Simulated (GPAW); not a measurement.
# PtS (P4_2/mmc) in GPAW: further runs

One crystal, PtS, is run at these levels: PBEsol, PBE, LDA; tasks: dielectric tensor.

All numbers are computed with GPAW 26.7.0; they aren't measurements. Logs are shortened: lines on timing, memory, paths and dates and some standing lists are left out, and cuts for length are marked. The log counts tension as positive stress, the text compression.

## 1. The crystal as given

Symmetry: P4_2/mmc, No. 131, tetragonal system. Conventional cell: a = 3.494 Å, b = 3.494 Å, c = 6.116 Å, α = 90.00°, β = 90.00°, γ = 90.00°. Pt (site symmetry mmm) is surrounded by 4 S at 2.32 Å. Around S (site symmetry -4m2) lie 4 Pt at 2.32 Å.

The cell comes from a database or a generator and needn't be the stable form of this composition.

## 2. Dielectric tensor, PBEsol

The input, run.py:

```python
import numpy as np
from ase import Atoms
from ase.dft.bandgap import bandgap
from ase.io import write
from gpaw import GPAW, PW, setup_paths
from gpaw.response.df import DielectricFunction

setup_paths.insert(0, '.')

atoms = Atoms(['Pt', 'Pt', 'S', 'S'],
              cell=[[3.49446173, 0.0, 0.0],
                    [0.0, 3.49446173, 0.0],
                    [0.0, 0.0, 6.11629389]],
              scaled_positions=[[0.0, 0.5, 0.0],
                                [0.5, 0.0, 0.5],
                                [0.0, 0.0, 0.25],
                                [0.0, 0.0, 0.75]],
              pbc=True)

calc = GPAW(mode=PW(500),
            xc='PBEsol',
            kpts={'size': (6, 6, 3), 'gamma': True},
            occupations={'name': 'fermi-dirac', 'width': 0.001},
            nbands=39,
            convergence={'density': 1e-06},
            maxiter=150,
            txt='gpaw.txt')
atoms.calc = calc
energy = atoms.get_potential_energy()
calc.write('gs.gpw')
write('result.traj', atoms)
print(f'Energy: {energy:.6f} eV')
print('Fermi level:', round(calc.get_fermi_level(), 4), 'eV')
print(f'Gap: {bandgap(calc)[0]:.4f} eV, direct: {bandgap(calc, direct=True)[0]:.4f} eV')

for size in [(6, 6, 3)]:
    name = 'x'.join(str(n) for n in size)
    dense = calc.fixed_density(kpts={'size': size, 'gamma': True},
                               nbands=68, convergence={'bands': 62, 'eigenstates': 1e-7},
                               update_fermi_level=True, txt=f'dense-{name}.txt')
    dense.write(f'{name}.gpw', mode='all')
    df = DielectricFunction(f'{name}.gpw', frequencies=np.array([0.0]), hilbert=False, eta=0.001,
                            ecut=80, nbands=62, intraband=False, txt=f'df-{name}.txt')
    for xc in ['RPA']:
        for direction in ['x', 'y', 'z', [0, 1, 1], [1, 0, 1], [1, 1, 0]]:
            e0, e = df.get_macroscopic_dielectric_constant(xc=xc, direction=direction)
            print(f'{name} {xc} {direction}: {e0:.4f} without, {e:.4f} with local fields')
```

Potentials or basis: PAW data sets generated in the run's folder for this functional, pw.

Started as:

```
gpaw-setup -f PBEsol Pt S
OMP_NUM_THREADS=1 python run.py
```

gpaw.txt:

```text
__  _  _
 | _ |_)|_||  |
 |__||  | ||/\| - 26.7.0

Input parameters:
  mode=PW(ecut=500.0),
  convergence={'density': 1e-06},
  kpts=MonkhorstPack(size=(6, 6, 3), gamma=True),
  maxiter=150,
  nbands=39,
  occupations=Occupations(name='fermi-dirac', width=0.001),
  xc=XC(name='PBEsol')

Diagonalizing LCAO Hamiltonian
Converting LCAO to pw mode
   .--------.
  /|        |
 * |        |
 | |        |
 S |        |
 | |        |
 | | Pt     |
 | |        |
 S .--------.
 |Pt       /
 *--------*

Atoms  # Å, Bohr magnetons
|   | symbol |        x |        y |        z |    initial magnetic moments |
|---|--------|----------|----------|----------|-----------------------------|
| 0 |     Pt | 0.000000 | 1.747231 | 0.000000 | ( 0.0000,  0.0000,  0.0000) |
| 1 |     Pt | 1.747231 | 0.000000 | 3.058147 | ( 0.0000,  0.0000,  0.0000) |
| 2 |      S | 0.000000 | 0.000000 | 1.529073 | ( 0.0000,  0.0000,  0.0000) |
| 3 |      S | 0.000000 | 0.000000 | 4.587220 | ( 0.0000,  0.0000,  0.0000) |

Unit cell  # Å
| periodic |        x |        y |        z |  lengths |    angles |
|----------|----------|----------|----------|----------|-----------|
|      yes | 3.494462 | 0.000000 | 0.000000 | 3.494462 | 90.000000 |
|      yes | 0.000000 | 3.494462 | 0.000000 | 3.494462 | 90.000000 |
|      yes | 0.000000 | 0.000000 | 6.116294 | 6.116294 | 90.000000 |

Number of symmetries: 8
Symmetry operations  # r_c * U_cc + t_c -> r_c
|   | kind |            matrix            |
|---|------|------------------------------|
| 0 |  E   |  1, 0, 0,  0, 1, 0,  0, 0, 1 |
| 1 |  σ   |  1, 0, 0,  0, 1, 0,  0, 0,-1 |
| 2 |  σ   |  1, 0, 0,  0,-1, 0,  0, 0, 1 |
| 3 |  C2  |  1, 0, 0,  0,-1, 0,  0, 0,-1 |
| 4 |  σ   | -1, 0, 0,  0, 1, 0,  0, 0, 1 |
| 5 |  C2  | -1, 0, 0,  0, 1, 0,  0, 0,-1 |
| 6 |  C2  | -1, 0, 0,  0,-1, 0,  0, 0, 1 |
| 7 |  i   | -1, 0, 0,  0,-1, 0,  0, 0,-1 |

BZ-sampling:
  Number of BZ points: 108
  Number of IBZ points: 32

  Monkhorst-Pack size: [6, 6, 3]
  Monkhorst-Pack shift: [0.08333333333333333, 0.08333333333333333, 0.0]

K-points  # in reciprocal-cell coordinates
|     |                                coordinates |     weight |
|-----|--------------------------------------------|------------|
|   0 | (  0.00000000,   0.00000000,   0.00000000) | 0.00925926 |
|   1 | (  0.00000000,   0.00000000,   0.33333333) | 0.01851852 |
|   2 | (  0.00000000,   0.16666667,   0.00000000) | 0.01851852 |
|   3 | (  0.00000000,   0.16666667,   0.33333333) | 0.03703704 |
|   4 | (  0.00000000,   0.33333333,   0.00000000) | 0.01851852 |
|   5 | (  0.00000000,   0.33333333,   0.33333333) | 0.03703704 |
|   6 | (  0.00000000,   0.50000000,   0.00000000) | 0.00925926 |
|   7 | (  0.00000000,   0.50000000,   0.33333333) | 0.01851852 |
|   8 | (  0.16666667,   0.00000000,   0.00000000) | 0.01851852 |
|   9 | (  0.16666667,   0.00000000,   0.33333333) | 0.03703704 |
| ... |                                            |            |
|  31 | (  0.50000000,   0.50000000,   0.33333333) | 0.01851852 |

Plane wave coefficients: 1910
Cutoff: 500.0 eV

Spin-components: 1 (collinear spins)
Bands:           39
Projectors:      22
Spin-degeneracy: 2
Datatype:        complex128

Parallelization:
  kpt:    1
  domain: 1
  band:   1

Density:
  Valence electrons: 44.0
  Components: 1
  Grid points: [20 20 32]
  Charge: 0.0  # |e|

Potential:
  Grid points: [20 20 32]

species:
  Pt:
    name:    Platinum
    Z:       78.0
    valence: 16
    core:    62
    charge:  0.0  # [|e|]
    compensation charges:
      type: gauss
      rc: 0.41  # [Å]
      lmax: 2
    cutoffs:
      filter: 2.26  # [Å]
      core: 2.26  # [Å]
    projectors
    | kind |    occ | energy [eV] | rcut [Å] |
    |------|--------|-------------|----------|
    |   6s |  1.000 |      -5.666 |    1.307 |
    |   5p |  6.000 |     -56.073 |    1.371 |
    |   6p |  0.000 |      -0.783 |    1.371 |
    |   5d |  9.000 |      -6.179 |    1.307 |
    |    s |        |      21.545 |    1.307 |
    |    d |        |      21.032 |    1.307 |

    Using partial waves for Pt as LCAO basis

  S:
    name:    Sulfur
    Z:       16.0
    valence: 6
    core:    10
    charge:  0.0  # [|e|]
    compensation charges:
      type: gauss
      rc: 0.24  # [Å]
      lmax: 2
    cutoffs:
      filter: 1.77  # [Å]
      core: 1.66  # [Å]
    projectors
    | kind |    occ | energy [eV] | rcut [Å] |
    |------|--------|-------------|----------|
    |   3s |  2.000 |     -17.192 |    0.974 |
    |   3p |  4.000 |      -6.978 |    0.979 |
    |    s |        |      10.020 |    0.974 |
    |    p |        |      20.234 |    0.979 |
    |    d |        |       0.000 |    0.900 |

    Using partial waves for S as LCAO basis

Reference energy: -1022151.580662  # eV

eigensolver:
  PPCG
  Converge bands: occupied
  niter=2

density mixing:
  MSR1-Mixer
  Pratt-step length: 0.05
  Maximum mixing coefficient: 0.75
  Old densities: 10
  SVD Regularization: 0.005
  Good broyden scale: 1.0
  Trust region scale: 1.0
  Backstep threshold: 4.0
  History deletion threshold: 6.0
  Fourier metric: weight=20.0, sigma=0.015

occupation numbers:
  Fermi-Dirac:
    width: 0.0010  # eV

poisson solver:
  ecut: 4000.0  # eV

xc functional:
  name: PBEsol with 2 nearest neighbor stencil

convergence criteria:
- Maximum integral of absolute [dens]ity change: 1e-06 electrons / valence electron
- Maximum [total energy] change in last 3 cyles: 0.0005 eV / valence electron
- Maximum integral of absolute [eigenst]ate change: 4e-08 eV^2 / valence electron
maximum number of iterations: 150

SCF iterations
|iter     | |      energy | eigst |  dens |
|---------|-|-------------|-------|-------|
|iter:   1| |  -25.862343 | +0.59 |       |
|iter:   2| |  -26.007758 | -1.11 | -1.19 |
|iter:   3| |  -27.310347 | -0.89 | -1.20 |
|iter:   4| |  -25.091512 | -1.35 | -1.13 |
|iter:   5| |  -25.105345 | -2.72 | -1.91 |
|iter:   6| |  -25.061100 | -3.31 | -2.06 |
|iter:   7| |  -25.060926 | -4.26 | -2.65 |
|iter:   8| |  -25.061010c| -5.25 | -3.26 |
|iter:   9| |  -25.061031c| -5.91 | -3.71 |
|iter:  10| |  -25.061032c| -7.47c| -4.70 |
|iter:  11| |  -25.061032c| -7.89c| -4.99 |
|iter:  12| |  -25.061032c| -8.51c| -5.67 |
|iter:  13| |  -25.061032c| -9.11c| -6.24c|

Converged in 13 steps
Energy contributions relative to reference atoms: (reference = -1022151.580662)

Energy contributions:
  Kinetic:          -9.555794
  Coulomb:           5.509529
  Zero:             -1.081343
  External:          0.000000
  Xc:              -19.933424
  Entropy:          -0.000000
  Spinorbit:         0.000000
  ----------------------------
  Free energy:     -25.061032
  Extrapolated:    -25.061032

dipole moment: (-34.337863, -34.337863, -20.989350)  # |e|*Ang

Fermi level: 7.460
Eigenvalues  # (at kpt = [0.000, 0.000, 0.000])
| band index |      eig [eV] | occ [0-2] |
|------------|---------------|-----------|
|          0 |       -45.610 |     2.000 |
|        ... |               |           |
|         14 |         4.508 |     2.000 |
|         15 |         4.508 |     2.000 |
|         16 |         5.047 |     2.000 |
|         17 |         5.047 |     2.000 |
|         18 |         5.082 |     2.000 |
|         19 |         5.325 |     2.000 |
[... 8 lines left out ...]
|         28 |        14.756 |     0.000 |
|         29 |        14.756 |     0.000 |
|        ... |               |           |
|         38 |        24.298 |     0.000 |

Gap: 0.341 eV
Transition (v -> c):
  (s=0, k=30, n=21, [0.50, 0.50, 0.00]) -> (s=0, k=30, n=22, [0.50, 0.50, 0.00])
No difference between direct/indirect transitions
# Writing to gs.gpw (mode='')
```

Run time: 4.5 min. Hardware: 1 thread of Intel Xeon at 2.50GHz (Skylake/Cascade Lake), shared host; peak memory 0.43 GiB.

Results:

| Quantity | Value |
| --- | --- |
| Free energy | -25.0610 eV |
| Band gap on the k mesh | 0.34 eV, direct |
| Electronic dielectric tensor (diagonal) | 13.72, 13.72, 16.62 |

Electronic dielectric tensor:
```
13.72  0.00  0.00
 0.00 13.72  0.00
 0.00  0.00 16.62
```

Caveat: the gap is small at this level, which inflates the dielectric constant; the long-wavelength limit can be off by several per cent where d states take part; spin-orbit coupling is left out, which moves the levels of the heavy elements; an odd mesh through Γ misses points on the zone boundary, where band edges often lie. As with any semilocal functional, this PBEsol gap is likely too small.

## 3. Dielectric tensor, PBE

Edit run.py of step 2 so:

```diff
@@ -4,6 +4,4 @@
 from ase.io import write
-from gpaw import GPAW, PW, setup_paths
+from gpaw import GPAW, PW
 from gpaw.response.df import DielectricFunction
-
-setup_paths.insert(0, '.')
 
@@ -20,3 +18,3 @@
 calc = GPAW(mode=PW(500),
-            xc='PBEsol',
+            xc='PBE',
             kpts={'size': (6, 6, 3), 'gamma': True},
```

Potentials or basis: GPAW PAW data sets (gpaw-data 1.2.1), pw.

Started as:

```
OMP_NUM_THREADS=1 python run.py
```

gpaw.txt:

```text
__  _  _
 | _ |_)|_||  |
 |__||  | ||/\| - 26.7.0

Input parameters:
  mode=PW(ecut=500.0),
  convergence={'density': 1e-06},
  kpts=MonkhorstPack(size=(6, 6, 3), gamma=True),
  maxiter=150,
  nbands=39,
  occupations=Occupations(name='fermi-dirac', width=0.001),
  xc=XC(name='PBE')

Diagonalizing LCAO Hamiltonian
Converting LCAO to pw mode
   .--------.
  /|        |
 * |        |
 | |        |
 S |        |
 | |        |
 | | Pt     |
 | |        |
 S .--------.
 |Pt       /
 *--------*

Atoms  # Å, Bohr magnetons
|   | symbol |        x |        y |        z |    initial magnetic moments |
|---|--------|----------|----------|----------|-----------------------------|
| 0 |     Pt | 0.000000 | 1.747231 | 0.000000 | ( 0.0000,  0.0000,  0.0000) |
| 1 |     Pt | 1.747231 | 0.000000 | 3.058147 | ( 0.0000,  0.0000,  0.0000) |
| 2 |      S | 0.000000 | 0.000000 | 1.529073 | ( 0.0000,  0.0000,  0.0000) |
| 3 |      S | 0.000000 | 0.000000 | 4.587220 | ( 0.0000,  0.0000,  0.0000) |

Unit cell  # Å
| periodic |        x |        y |        z |  lengths |    angles |
|----------|----------|----------|----------|----------|-----------|
|      yes | 3.494462 | 0.000000 | 0.000000 | 3.494462 | 90.000000 |
|      yes | 0.000000 | 3.494462 | 0.000000 | 3.494462 | 90.000000 |
|      yes | 0.000000 | 0.000000 | 6.116294 | 6.116294 | 90.000000 |

Number of symmetries: 8
Symmetry operations  # r_c * U_cc + t_c -> r_c
|   | kind |            matrix            |
[... 122 lines left out ...]
  History deletion threshold: 6.0
  Fourier metric: weight=20.0, sigma=0.015

occupation numbers:
  Fermi-Dirac:
    width: 0.0010  # eV

poisson solver:
  ecut: 4000.0  # eV

xc functional:
  name: PBE with 2 nearest neighbor stencil

convergence criteria:
- Maximum integral of absolute [dens]ity change: 1e-06 electrons / valence electron
- Maximum [total energy] change in last 3 cyles: 0.0005 eV / valence electron
- Maximum integral of absolute [eigenst]ate change: 4e-08 eV^2 / valence electron
maximum number of iterations: 150

SCF iterations
|iter     | |      energy | eigst |  dens |
|---------|-|-------------|-------|-------|
|iter:   1| |  -23.414470 | +0.58 |       |
|iter:   2| |  -23.565095 | -1.12 | -1.20 |
|iter:   3| |  -24.737894 | -0.94 | -1.21 |
|iter:   4| |  -22.744361 | -1.38 | -1.15 |
|iter:   5| |  -22.754990 | -2.67 | -1.84 |
|iter:   6| |  -22.709034 | -3.30 | -2.05 |
|iter:   7| |  -22.709120 | -4.25 | -2.64 |
|iter:   8| |  -22.709233c| -5.17 | -3.22 |
|iter:   9| |  -22.709253c| -6.02 | -3.72 |
|iter:  10| |  -22.709253c| -7.39 | -4.66 |
|iter:  11| |  -22.709253c| -7.56c| -5.04 |
|iter:  12| |  -22.709253c| -8.09c| -5.81 |
|iter:  13| |  -22.709253c| -8.46c| -6.28c|

Converged in 13 steps
Energy contributions relative to reference atoms: (reference = -1022465.965330)

Energy contributions:
  Kinetic:          -1.305926
  Coulomb:          -1.851536
  Zero:             -1.001832
  External:          0.000000
  Xc:              -18.549959
  Entropy:          -0.000000
  Spinorbit:         0.000000
  ----------------------------
  Free energy:     -22.709253
  Extrapolated:    -22.709253

dipole moment: (-34.330239, -34.330237, -20.942642)  # |e|*Ang

Fermi level: 7.685
Eigenvalues  # (at kpt = [0.000, 0.000, 0.000])
| band index |      eig [eV] | occ [0-2] |
|------------|---------------|-----------|
|          0 |       -45.457 |     2.000 |
|        ... |               |           |
|         14 |         4.634 |     2.000 |
|         15 |         4.634 |     2.000 |
|         16 |         5.196 |     2.000 |
|         17 |         5.196 |     2.000 |
|         18 |         5.229 |     2.000 |
|         19 |         5.483 |     2.000 |
[... 8 lines left out ...]
|         28 |        14.957 |     0.000 |
|         29 |        14.957 |     0.000 |
|        ... |               |           |
|         38 |        24.495 |     0.000 |

Gap: 0.380 eV
Transition (v -> c):
  (s=0, k=30, n=21, [0.50, 0.50, 0.00]) -> (s=0, k=30, n=22, [0.50, 0.50, 0.00])
No difference between direct/indirect transitions
# Writing to gs.gpw (mode='')
```

df-6x6x3.txt:

```text
FrequencyGridDescriptor(from 0.000 to 0.000 eV, 1 points)
FrequencyGridDescriptor(from 0.000 to 0.000 eV, 1 points)

Calculating chi0 body with:
    Ground state adapter containing:
    Number of spins: 1
    Number of kpoints: 108
    Number of irreducible kpoints: 32
    Number of completely occupied states: 22
    Number of partially occupied states: 22

    Linear response parametrization:
    q_c: [0.0, 0.0, 0.0]
    Number of frequency points: 1
    Planewave cutoff: 80.0
    Number of bands: 62
    Number of planewaves: 133
    Broadening (eta): 0.001

Integrating chi0 body.

Symmetries of q_c:
    Direct symmetries (Uq -> q): 8
    Indirect symmetries (TUq -> q): 0
In total 8 allowed symmetries.

Integral kind: response function

Calculating chi0 optical extensions with:
    Ground state adapter containing:
    Number of spins: 1
    Number of kpoints: 108
    Number of irreducible kpoints: 32
    Number of completely occupied states: 22
    Number of partially occupied states: 22

    Linear response parametrization:
    Number of frequency points: 1
    Planewave cutoff: 80.0
    Number of bands: 62
    Number of planewaves: 133
    Broadening (eta): 0.001
Integrating chi0 head and wings.

Symmetries of q_c:
    Direct symmetries (Uq -> q): 8
    Indirect symmetries (TUq -> q): 0
In total 8 allowed symmetries.

Integral kind: response function wings

Finished calculating chi0
```

Run time: 3.8 min. Hardware: 1 thread of Intel Xeon at 2.50GHz (Skylake/Cascade Lake), shared host; peak memory 0.43 GiB.

What came out:

```
Free energy                             : -22.7093 eV
Band gap on the k mesh                  : 0.38 eV, direct
Electronic dielectric tensor (diagonal) : 12.77, 12.77, 16.00
```

Electronic dielectric tensor:
```
12.77  0.00  0.00
 0.00 12.77  0.00
 0.00  0.00 16.00
```

Caveat: the gap is small at this level, which inflates the dielectric constant; the long-wavelength limit can be off by several per cent where d states take part; spin-orbit coupling is left out, which moves the levels of the heavy elements; an odd mesh through Γ misses points on the zone boundary, where band edges often lie.

(Continued in part 2 of 2.)
